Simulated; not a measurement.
Wanted: the native input for a run.

| Item | Value |
| --- | --- |
| Task | relaxation of cell and atoms |
| Functional | LDA |
| Potentials or basis | built-in PAW |
| Cutoff | 420 eV (not typed: the program's choice for these potentials) |
| k mesh | 6 × 6 × 3 |
| Occupations | fermi-dirac, width 0.05 eV |
| Spin | no spin polarisation |

The system is LaTe2.

```
La Te
1.0
     4.55600    0.00000    0.00000
     0.00000    4.55600    0.00000
     0.00000    0.00000    9.17600
La Te
2 4
Direct
  0.00000 0.50000 0.72500
  0.50000 0.00000 0.27500
  0.00000 0.50000 0.36200
  0.50000 0.00000 0.63800
  0.50000 0.50000 0.00000
  0.00000 0.00000 0.00000
```

One way to write it, as run:

input.yaml

```yaml
crystal:
  lattice:
    - [4.556, 0.0, 0.0]
    - [0.0, 4.556, 0.0]
    - [0.0, 0.0, 9.176]
  atoms:
    - { symbol: La, position: [0.0, 0.5, 0.725] }
    - { symbol: La, position: [0.5, 0.0, 0.275] }
    - { symbol: Te, position: [0.0, 0.5, 0.362] }
    - { symbol: Te, position: [0.5, 0.0, 0.638] }
    - { symbol: Te, position: [0.5, 0.5, 0.0] }
    - { symbol: Te, position: [0.0, 0.0, 0.0] }
hamiltonian:
  xc: lda
  pseudopotentials: { kind: paw }
kpoints:
  mp_grid: { grid: [6, 6, 3] }
scf:
  occupations: { method: fermi_dirac, width: 0.05 }
output:
  forces: true
  stress: true
relax:
  f_tol: 0.01
  max_steps: 40
  cell: { stress_tol: 0.05 }
```

Potentials or basis: built-in PAW.

Launch:

```console
$ dft run input.yaml --threads 2 --pin off --max-ram 5632MiB --backend cpu --events-out ev --progress --plain --runs-dir out
```

Results of the run:

```json
{
 "Relaxed volume": "29.99 Å³/atom",
 "Relaxed cell": "a = 4.464 Å, b = 4.464 Å, c = 9.029 Å, α = 90.00°, β = 90.00°, γ = 90.00°",
 "Space group after relaxing (to 0.05 Å)": "P4/nmm (No. 129)",
 "Energy gained by relaxing": "19.4 meV/atom",
 "Ionic steps": "5",
 "Pressure after relaxing": "0.0 GPa",
 "Largest force after relaxing": "0.003 eV/Å"
}
```

Caveat: the plane-wave basis is chosen anew once the cell has moved, so the energies of steps on either side of that aren't comparable; the PAW data sets come from PBE, with cores solved anew for the run's functional, which leaves a small shift of forces and pressure.

Wall time 8.4 s on 2 threads of AMD EPYC 9R05 (Zen 5) (shared host), peak memory 0.62 GiB.
